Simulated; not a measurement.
# ZnAs2: from the listed structure to its properties

This session takes ZnAs2 and sets out to relax cell and atoms and compute bands, density of states and charges.

Computed with an electronic-structure code (DFT PBE, scalar-relativistic, plane waves, PAW, unless a step's input says otherwise).

## 1. The system as given

The structure is monoclinic, space group P2_1/c (No. 14). The conventional cell has a = 9.287 Å, b = 7.691 Å, c = 8.010 Å, α = 90.00°, β = 102.28°, γ = 90.00°. Zn (site symmetry 1) is surrounded by 4 As at 2.46 to 2.53 Å. Zn (site symmetry 1) has 4 As at 2.42 to 2.50 Å as nearest neighbours. Around As (site symmetry 1) lie 2 As at 2.41 to 2.42 Å and 2 Zn at 2.45 to 2.50 Å. Around As (site symmetry 1) lie 2 As at 2.42 to 2.45 Å and 2 Zn at 2.46 to 2.51 Å. Around As (site symmetry 1) lie 2 As at 2.41 Å and 2 Zn at 2.42 to 2.43 Å. As (site symmetry 1) is surrounded by 2 As at 2.41 to 2.45 Å and 2 Zn at 2.50 to 2.53 Å.

Coordinates:

```xyz
24
Lattice="9.2870 0.0000 0.0000 0.0000 7.6910 0.0000 -1.7036 0.0000 7.8267" Properties=species:S:1:pos:R:3 pbc="T T T"
Zn    3.2692    0.7406    1.7274
Zn    5.1660    4.5861    2.1860
Zn    4.3142    6.9504    6.0994
Zn    2.4173    3.1049    5.6407
Zn    0.0772    5.7521    3.0970
Zn    8.3580    1.9066    0.8163
Zn    7.5062    1.9389    4.7297
Zn   -0.7746    5.7844    7.0104
As    1.4977    3.7824    3.4187
As    6.9374    7.6279    0.4946
As    6.0856    3.9086    4.4080
As    0.6459    0.0631    7.3321
As    3.1526    3.2487    1.7422
As    5.2826    7.0942    2.1711
As    4.4307    4.4423    6.0845
As    2.3008    0.5968    5.6556
As   -0.0259    1.9474    3.0673
As    8.4611    5.7929    0.8461
As    7.6093    5.7436    4.7594
As   -0.8777    1.8981    6.9807
As    1.4896    0.1000    3.4007
As    6.9456    3.9455    0.5127
As    6.0938    7.5910    4.4260
As    0.6378    3.7455    7.3141
```

Source of the structure: the Crystallography Open Database.

(A quick probe on a coarse mesh, which set the mesh and smearing, is not shown.)

## 3. Full relaxation

input.yaml

```yaml
crystal:
  lattice:
    - [9.287, 0.0, 0.0]
    - [0.0, 7.691, 0.0]
    - [-1.7036414537, 0.0, 7.8267302111]
  atoms:
    - { symbol: Zn, position: [0.3925, 0.0963, 0.2207] }
    - { symbol: Zn, position: [0.6075, 0.5963, 0.2793] }
    - { symbol: Zn, position: [0.6075, 0.9037, 0.7793] }
    - { symbol: Zn, position: [0.3925, 0.4037, 0.7207] }
    - { symbol: Zn, position: [0.0809, 0.7479, 0.3957] }
    - { symbol: Zn, position: [0.9191, 0.2479, 0.1043] }
    - { symbol: Zn, position: [0.9191, 0.2521, 0.6043] }
    - { symbol: Zn, position: [0.0809, 0.7521, 0.8957] }
    - { symbol: As, position: [0.2414, 0.4918, 0.4368] }
    - { symbol: As, position: [0.7586, 0.9918, 0.0632] }
    - { symbol: As, position: [0.7586, 0.5082, 0.5632] }
    - { symbol: As, position: [0.2414, 0.0082, 0.9368] }
    - { symbol: As, position: [0.3803, 0.4224, 0.2226] }
    - { symbol: As, position: [0.6197, 0.9224, 0.2774] }
    - { symbol: As, position: [0.6197, 0.5776, 0.7774] }
    - { symbol: As, position: [0.3803, 0.0776, 0.7226] }
    - { symbol: As, position: [0.0691, 0.2532, 0.3919] }
    - { symbol: As, position: [0.9309, 0.7532, 0.1081] }
    - { symbol: As, position: [0.9309, 0.7468, 0.6081] }
    - { symbol: As, position: [0.0691, 0.2468, 0.8919] }
    - { symbol: As, position: [0.2401, 0.013, 0.4345] }
    - { symbol: As, position: [0.7599, 0.513, 0.0655] }
    - { symbol: As, position: [0.7599, 0.987, 0.5655] }
    - { symbol: As, position: [0.2401, 0.487, 0.9345] }
basis:
  ecutwfc: 420
kpoints:
  mp_grid: { grid: [4, 6, 6] }
hamiltonian:
  xc: pbe
scf:
  occupations: { method: gaussian, width: 0.01 }
output:
  forces: true
  stress: true
  eigenvalues: true
relax:
  adjacent_minimum: "off"
  f_tol: 0.005
  max_steps: 80
  cell: { stress_tol: 0.05 }
```

Started as:

```console
> dft run input.yaml --threads 8 --pin off --max-ram 22528MiB --backend cpu --events-out ev --progress --plain --runs-dir out
```

The session goes on with these runs: bands, states and charges.

**Question.** What will these runs give? Wanted: relaxed cell; volume; formation energy; gap.

As calculated:

| quantity | value |
| --- | --- |
| relaxed cell | a = 9.388 Å, b = 7.785 Å, c = 8.130 Å, α = 90.00°, β = 102.53°, γ = 90.00° |
| space group (0.01 Å) | P2_1/c (No. 14) |
| volume | 24.17 Å³/atom |
| formation energy (elements from runs with the same settings, not shown) | -0.16 eV/atom |
| gap | 0.23 eV, direct on the path |

**Reading.** Relaxation raised the volume by 3.8 %. PBE usually gives cells somewhat too large. The gap is 0.23 eV, with the valence top at Γ and the conduction bottom at Γ on the path. Of the projected weight, the top eV of the valence band is As 4p (94 %), and the lowest eV of the conduction band As 4p (76 %). Against the measured gap of ZnAs2, 1.052 eV (quoted in “Excitons and Excitonic Molecules in Mixed Zn(P1-xAsx)2 Crystals”, 2001, arxiv:cond-mat/0103388), the calculated 0.23 eV is off by -0.82 eV. 2 values of this kind are on record (1.0384 to 1.052 eV); this one was drawn at random. It is a Kohn-Sham gap, without temperature or zero-point motion. Semilocal functionals usually fall short of measured gaps.

**Sources of the measured values.**

“Excitons and Excitonic Molecules in Mixed Zn(P1-xAsx)2 Crystals”, 2001, arxiv:cond-mat/0103388 quotes, for a bulk crystal of ZnAs2: band gap 1.052 eV.

Wall times with 24 atoms in the input: PBE single point (2 runs), 54 s to 10 min each; PBE cell relaxation, 14 min. They ran on 8 threads of Intel Xeon at 2.5 GHz (Skylake/Cascade Lake). Each time covers all that its run computed. The hosts were shared with other jobs. The program was a development build.
